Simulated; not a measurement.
## LiPb: moving Pb off its site

LiPb, R-3m, a = 4.987 Å, c = 6.188 Å (as given, not relaxed at this level: -0.8 GPa). The structure is a COD entry; whether it is the stable form wasn't checked. The program: PBEsol, PAW, 420 eV, Γ-centred 12×12×12 mesh on 2 atoms, Gaussian smearing 0.15 eV; no spin polarisation.

```yaml
crystal:
  lattice:
    - [2.49350, 1.43962, 2.06267]
    - [-2.49350, 1.43962, 2.06267]
    - [0.00000, -2.87925, 2.06267]
  atoms:
    - { symbol: Li, position: [0.50000, 0.50000, 0.50000] }
    - { symbol: Pb, position: [0.00000, 0.00000, 0.00000] }
```

Atom 2 (Pb) moves by x along the unit vector (0.577, 0.577, 0.577), with its periodic images; all else is held. y is the free energy of the cell over the start, F the force along the path summed over the moved atoms. Symmetry makes y even in x.

| x (Å) | y (meV) | F (eV/Å) |
| --- | --- | --- |
| -0.200 | 30.48 | 0.30 |
| -0.100 | 7.64 | 0.15 |
| 0.000 | 0.00 | 0.00 |
| 0.025 | 0.48 | -0.04 |
| 0.050 | 1.91 | -0.08 |
| 0.075 | 4.30 | -0.11 |
| 0.125 | 11.93 | -0.19 |
| 0.150 | 17.17 | -0.23 |
| 0.175 | ? | ? |

Task: Fit y = c2 x² + c4 x⁴ to the energies of the other rows, give the force constant, and predict energy and force of the missing row.

Result: Least squares on the rows shown. y = 764.58 x² − 64.505 x⁴. The force constant is 2 c2 = 1.53 eV/Å² (for all images moving together, not for a lone atom). The force −dy/dx at the missing row is -0.27 eV/Å (computed -0.27). At x = 0.175 the fit asked for gives 23.35 meV. The run gave 23.35 meV, the same to the digits shown.

Spin–orbit coupling is left out, which can shift energies with elements as heavy as these.

Run times: 9 of the runs behind this (PBEsol single point; inputs of 2 atoms) needed 6.1 to 65 s of wall time each (median 46 s), on one thread of Arm Neoverse V1. Launch command: `dft run input.yaml --threads 1 --pin off --max-ram 2560MiB --backend cpu --events-out ev --progress --plain --runs-dir out`. The hosts were shared, and the program was a development build.
